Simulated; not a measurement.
Below is the output of a Python script on the program through its Python package that makes a single point of LaAs, space group Fm-3m. Write a script that gives it. Settings: PBE, PAW, the default cutoff (420 eV here), 7×7×7 k-points, Methfessel-Paxton smearing of 0.1 eV.

`laas.extxyz`
```text
2
Lattice="0.0 3.0755 3.0755 3.0755 0.0 3.0755 3.0755 3.0755 0.0" Properties=species:S:1:pos:R:3 pbc="T T T"
La    3.07550000    3.07550000    3.07550000
As    0.00000000    0.00000000    0.00000000
```

```console
$ python scf_laas.py
DeckWarning: basis.ecutwfc = 420 eV, auto-derived from the records' recommended cutoffs: set by La (normal level)
F = -11109.3539 eV for 2 atoms
E(sigma -> 0) = -11109.354 eV, TS = -0.00022 eV
closed by deck_thresholds after 5 iterations
energy terms (eV)
  e_band                           -265.93143
  e_kinetic                         295.56918
  e_local                         -2235.18286
  e_nonlocal                       -574.99411
  e_hartree                        1154.15028
  e_xc                             -219.21391
  e_vxc                            -227.67190
  e_paw                           -7251.89556
  e_vpaw                            168.04554
  e_augmentation_tail                 0.00001
  e_ewald                         -2277.78715
  e_smearing                          0.00022
# site	symbol	l	j	q
# orbitals = lowdin
# n_electrons = 26.000000
# spilling = 0.000949
# projection_atom_La: [Kr 4d10] 4f0 5s2 5p6 5d1 6s2
0	La	0_5S	-	1.950817
0	La	0_6S	-	0.432256
0	La	1_5P	-	5.972884
0	La	2_5D	-	2.004063
0	La	3_4F	-	0.191499
1	As	0_4S	-	1.580713
1	As	1_4P	-	3.845627
1	As	2_3D	-	9.997478

band  energy (eV)  occupation, at k = [0.0, 0.0, 0.0]
   1     -23.9925    2.0000
   2     -23.9925    2.0000
   3     -23.9812    2.0000
   4     -23.9812    2.0000
   5     -23.9812    2.0000
   6     -22.0732    2.0000
   7      -5.6315    2.0000
   8      -5.6315    2.0000
   9      -5.6315    2.0000
  10       0.1015    2.0000
  11      10.0728   -0.0295
  12      10.0728   -0.0295
  13      10.0728   -0.0295
  14      11.6320   -0.0000
  15      11.6320   -0.0000
  16      11.6320   -0.0000
  17      12.3198   -0.0000
2 atoms in the frame
Bader charge La +1.565 e
Bader charge As -1.565 e
```
(Warnings from the package without file and line.)

The script that was run (others could print the same):

`scf_laas.py`:
```python
"""Single point of LaAs."""

from pathlib import Path
import sys

import dft as az

system = az.Crystal.from_extxyz("laas.extxyz")

# the calculation
calculation = (
    system.calculation()
    .functional("pbe")
    .kpoints(spacing=0.29)
    .occupations(az.OccupationsMethod.METHFESSEL_PAXTON, width=0.1)
    .compute(populations=True, band_table=True, forces=True, bader_charges=True)
)
try:
    done = calculation.run(threads=1, backend="cpu")
except az.NonConvergedError as error:
    sys.exit(f"no convergence: {error}")
except az.RefusalError as error:
    sys.exit(f"input refused: {error}")
data = done.report

n_atoms = len(data["lattice"]["sites"])
print("F =", round(data["free_energy_ev"], 4), "eV for", n_atoms, "atoms")
print("E(sigma -> 0) =", round(data["energy_sigma0_ev"], 4), "eV, TS =", round(data["entropy_ts_ev"], 5), "eV")
print("closed by", data["closed_by"], "after", data["n_iterations"], "iterations")

print("energy terms (eV)")
for term, value in data["components"].items():
    if abs(value) > 1e-9:
        print(f"  {term:26s} {value:16.5f}")

files = Path(done.write_results("tables"))
print((files / "populations.tsv").read_text())

print("band  energy (eV)  occupation, at k =", data["kpoints_frac"][0])
for band, (e, occ) in enumerate(zip(data["eigenvalues_ev"][0], data["occupations"][0]), start=1):
    print(f"{band:4d} {e:12.4f} {occ:9.4f}")

if done.unlabelled_reasons:
    print("not a label:", done.unlabelled_reasons)
else:
    print(done.training_frame().splitlines()[0], "atoms in the frame")

charges = done.bader_charges()
for atom in charges.atoms:
    print(f"Bader charge {atom.symbol:2s} {atom.partial_charge_e:+.3f} e")
```

Caveats:
- Absolute energies stand on the zero of these potentials, so only differences at equal settings mean something. A total without «per atom» is that of the cell as typed.
- The energy terms are those on the plane-wave grid, with the one-centre PAW part apart; e_band, e_vxc and e_vpaw aren't summands of the total.
- The negative TS is no error: cold and Methfessel-Paxton smearing have a generalised entropy.
- The computed bands are complete only to about 2.4 eV above the Fermi level.
- For a metal this k-point mesh is coarse: on a finer one energies can move by several to tens of meV an atom and pressures by half a GPa or more, differences at one mesh by less.
- The starting cell is as deposited in a crystallographic database; the results hold for this polymorph, which needn't be the stable one.
- Gaps and levels are Kohn-Sham values on a finite set of k-points, without spin-orbit coupling.

(Lines on the test bed's own set-up are left out of the output.)

Of two timed runs behind this (inputs of 2 atoms), the shorter took 8.2 s of wall time and the longer 8.8 s, on one thread (processor not recorded). The program was a development build.
